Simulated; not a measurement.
# PtSe₂: Ti on a Pt site

These are results of an electronic-structure code, DFT PBE, scalar-relativistic, plane waves, PAW, not measurements. Settings: 420 eV cutoff, 2×2×2 k-mesh, shifted by half a step, Gaussian smearing of 0.01 eV, collinear spin.

Host crystal, relaxed:

```xyz
3
Lattice="3.7516 0.0000 0.0000 -1.8758 3.2489 0.0000 0.0000 0.0000 6.5013" Properties=species:S:1:pos:R:3 pbc="T T T"
Pt    0.0000    0.0000    0.0000
Se    1.8758    1.0830    5.1948
Se    0.0000    2.1660    1.3066
```

Supercell of 27 atoms, rows in host cell vectors: -2 -1 1; 1 -1 1; 1 2 1. Atoms relax at the host's cell from a start displaced at random by 0.05 Å near the defect, so other minima may exist. The cell is small, so energies carry finite-size errors of tenths of an eV. The host's Kohn–Sham gap is 0.82 eV. Atoms are taken from and returned to the elements' standard states. Charged cells are corrected for image charges with the computed static dielectric tensor (mean 13.5) and aligned with the host's potential at far atoms (alignment terms reach 0.36 eV; the program doubts the alignment in some charges, where it is up to 0.36 eV). No band-filling term is added, and the Fermi level counts from the host's valence band top.

Spin-orbit coupling is left out, which matters for the bands and energies of heavy elements. Starting moments were lost in some runs.

Defect: Ti on a Pt site at (0.000, 0.000, 0.000) of the host cell.

(1) What is the formation energy of the neutral defect?

(2) Does the neutral defect carry a moment, and how do its surroundings relax?

(3) Charges +1, 0, -1 were computed. Which is stable where in the gap?

Results:

(1) -1.54 eV.

(2) It adds no moment. The nearest neighbours before are 6 Se at 2.53 Å; after relaxation the atoms near the site are 2 Se at 2.50 Å, 1 Se at 2.60 Å, 1 Se at 2.62 Å, 1 Se at 2.75 Å, 1 Se at 2.76 Å; the largest move is 0.36 Å.

(3) Among the charges computed the stable one is +1 at the valence band top, changing to 0 at 0.02 eV. In charge -1 the extra carrier would gain by moving to a band edge of the host, so it isn't bound in the gap. In charge +1 the cell has partly filled bands: a level of the defect may be part filled, the carrier may sit in the host's bands, or levels may cross between the k points, so transitions that involve it are doubtful. Without the alignment that the program doubts, the level (+1/0) would lie at -0.34 eV, outside the gap, so these runs don't decide whether the defect changes charge there. Levels between neighbouring charges: (+1/0) 0.02 eV, (0/-1) 1.16 eV.

Cost: 7 of the runs behind this took 4.2 s to 6.7 min of wall time each (median 9.8 s), on 1 to 4 threads of Arm Neoverse V2 or Intel Xeon 6975P-C (Granite Rapids), where recorded. Of these: PBE single point, 9.4 s on 4 threads; PBE relaxation (3 runs), 3.5 to 6.7 min each on 4 threads. Launch command of the longest: `dft run input.yaml --threads 4 --pin off --max-ram 10240MiB --backend cpu --events-out ev --progress --plain --runs-dir out`. Each time covers all that its run computed. Some machines were shared, and the program was a development build.
